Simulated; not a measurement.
All numbers below come from DFT PBE, scalar-relativistic, plane waves, PAW. All cells share a 420 eV cutoff and Γ-centred k meshes spaced at most about 0.3 Å⁻¹ (about 0.25 or finer for metals, 2π included). No spin polarisation in the final relaxations.

All energies are static (0 K, no zero-point motion).

Two relaxed structures of La3AlN:

A.

```yaml
crystal:
  lattice:
    - [3.54354, 0.00000, 0.00000]
    - [-1.77177, 3.06879, 0.00000]
    - [0.00000, 0.00000, 11.87494]
  atoms:
    - { symbol: La, position: [0.33333, 0.66667, 0.28837] }
    - { symbol: La, position: [0.33333, 0.66667, 0.71163] }
    - { symbol: La, position: [0.00000, 0.00000, 0.00000] }
    - { symbol: Al, position: [0.66667, 0.33333, 0.50000] }
    - { symbol: N, position: [0.33333, 0.66667, 0.50000] }
```

B.

```yaml
crystal:
  lattice:
    - [3.49610, -5.88550, 0.00000]
    - [3.49610, 5.88550, 0.00000]
    - [0.00000, 0.00000, 4.24398]
  atoms:
    - { symbol: La, position: [0.00000, 0.50000, 0.50000] }
    - { symbol: La, position: [0.50000, 0.00000, 0.50000] }
    - { symbol: La, position: [0.00000, 0.00000, 0.50000] }
    - { symbol: Al, position: [0.50000, 0.50000, 0.50000] }
    - { symbol: N, position: [0.00000, 0.00000, 0.00000] }
```

**Question.** Which is lower in energy, and by how much?

**Answer.** A is lower, by 0.91 eV/atom. A has space group P-6m2 (No. 187), 25.8 Å³/atom and no gap on its mesh; B has space group Cmmm (No. 65), 34.9 Å³/atom and no gap. Counting Al or La atoms around N (for each partner element, those within 1.25 times its shortest distance or 1.15 times the sum of covalent radii, where it is the nearest in units of that sum or under 1.3; a plus sign parts groups by distance over the sum of covalent radii), A has N 2+3 and B has N 2. The denser one is the lower, and pressure would at first widen the difference. Both come from invented guesses. A third cell relaxed alike, in Pm-3m (a Materials Project cell), lies 0.43 eV/atom below the lower of the two.

A magnetic state wasn't ruled out in cells without spin, among them P-6m2, Cmmm. Cells relaxed within their symmetry can be saddle points.

Cost: 3 of the runs behind this (PBE cell relaxation; inputs of 5 atoms) took 2.2 to 8.1 min of wall time each, on one thread of Intel Xeon at 2.5 GHz (Skylake/Cascade Lake). Launch command: `dft run input.yaml --threads 1 --pin off --max-ram 2560MiB --backend cpu --events-out ev --progress --plain --runs-dir out`. The hosts were shared, so the times are rough. The program was a development build.
